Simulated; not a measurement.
# Fe on a Ga site in Ga₂O₃

Computed with an electronic-structure code, DFT PBE, scalar-relativistic, plane waves, PAW. Run with 420 eV cutoff, 2×2×2 k-mesh, shifted by half a step, Gaussian smearing of 0.01 eV, collinear spin.

Host crystal, relaxed:

```yaml
crystal:
  lattice:
    - [6.22710, -1.54165, 0.00622]
    - [6.22710, 1.54165, 0.00622]
    - [-1.39798, 0.00000, 5.70894]
  atoms:
    - { symbol: Ga, position: [0.34150, 0.34150, 0.68582] }
    - { symbol: Ga, position: [0.65850, 0.65850, 0.31418] }
    - { symbol: Ga, position: [0.91007, 0.91007, 0.20527] }
    - { symbol: Ga, position: [0.08993, 0.08993, 0.79473] }
    - { symbol: O, position: [0.50398, 0.50398, 0.74331] }
    - { symbol: O, position: [0.49602, 0.49602, 0.25669] }
    - { symbol: O, position: [0.82630, 0.82630, 0.43567] }
    - { symbol: O, position: [0.17370, 0.17370, 0.56433] }
    - { symbol: O, position: [0.16351, 0.16351, 0.10920] }
    - { symbol: O, position: [0.83649, 0.83649, 0.89080] }
```

Supercell of 40 atoms, rows in host cell vectors: 1 0 1; -1 2 0; -2 2 1. Atoms relax at the host's cell from a start displaced at random by 0.06 Å near the defect, so other minima may exist. The cell is small, so energies carry finite-size errors of tenths of an eV. The host's Kohn–Sham gap is 2.01 eV. Atoms are taken from and returned to the elements' standard states.

Defect: Fe on a Ga site set at (0.341, 0.341, 0.686) of the host cell. Before relaxation its nearest neighbours are 3 O at 1.97 Å, 1 O at 2.04 Å, 2 O at 2.11 Å.

| charge | E_f at the valence band top (eV) | moment (μB) | largest move (Å) | atoms near the site |
| --- | --- | --- | --- | --- |
| 0 | 1.80 | 5.00 | 0.06 | 2 O at 1.96 Å, 1 O at 1.98 Å, 1 O at 2.10 Å, 2 O at 2.18 Å |

Cost: 2 runs of about 39 core-minutes in all, on AMD EPYC (Zen 3) (shared hosts).